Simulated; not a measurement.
**YSb under changes of volume**

One of the cells (29.647 Å³/atom); the others are scaled copies at fixed shape and fractional positions:

```
Sb Y
1.0
     0.00000    3.09500    3.09500
     3.09500    0.00000    3.09500
     3.09500    3.09500    0.00000
Sb Y
1 1
Cartesian
  0.0000 0.0000 0.0000
  3.0950 3.0950 3.0950
```

```yaml
Program: an electronic-structure code
Functional: PBEsol
Potentials_or_basis: built-in PAW
Cutoff: "420 eV (not typed: the program's choice for these potentials)"
k_mesh: 8 × 8 × 8
Occupations: fermi-dirac, width 0.05 eV
Spin: no spin polarisation
```

| volume (Å³/atom) | energy over the lowest point (meV/atom) | pressure (GPa) |
| --- | --- | --- |
| 27.868 | ? | ? |
| 28.461 | 0.00 | 0.4 |
| 29.054 | 1.03 | -0.9 |
| 29.647 | 6.76 | -2.1 |
| 30.240 | 16.72 | -3.2 |
| 30.833 | 30.50 | -4.2 |
| 31.426 | 47.72 | -5.1 |

Q: What does the run at 27.868 Å³/atom give?

A: Energy over the lowest point 4.16 meV/atom; pressure 1.9 GPa.

Worked out: A Birch-Murnaghan fit of order 3 (a polynomial in V^(-2/3)) to the other rows has its minimum at 28.63 Å³/atom with B0 = V·E''(V) = 66 GPa and B' = 4.0. It gives 4.18 meV/atom at 27.868 Å³/atom, against the run's 4.16, and -dE/dV = 1.9 GPa, against 1.9.

Energies are extrapolated to zero smearing.

Caveats: the PAW data sets come from PBE, with cores solved anew for the run's functional, which leaves a small shift of forces and pressure.

Time and hardware: 7 timed runs behind this (PBEsol single point; inputs of 2 atoms) took 2.1 to 3.2 s of wall time each (median 2.4 s), on one thread of Intel Xeon at 2.3 GHz. Launch command: `dft run input.yaml --threads 1 --pin off --max-ram 3584MiB --backend cpu --events-out ev --progress --plain --runs-dir out`. The hosts were shared, so the times are rough. The program was a development build.
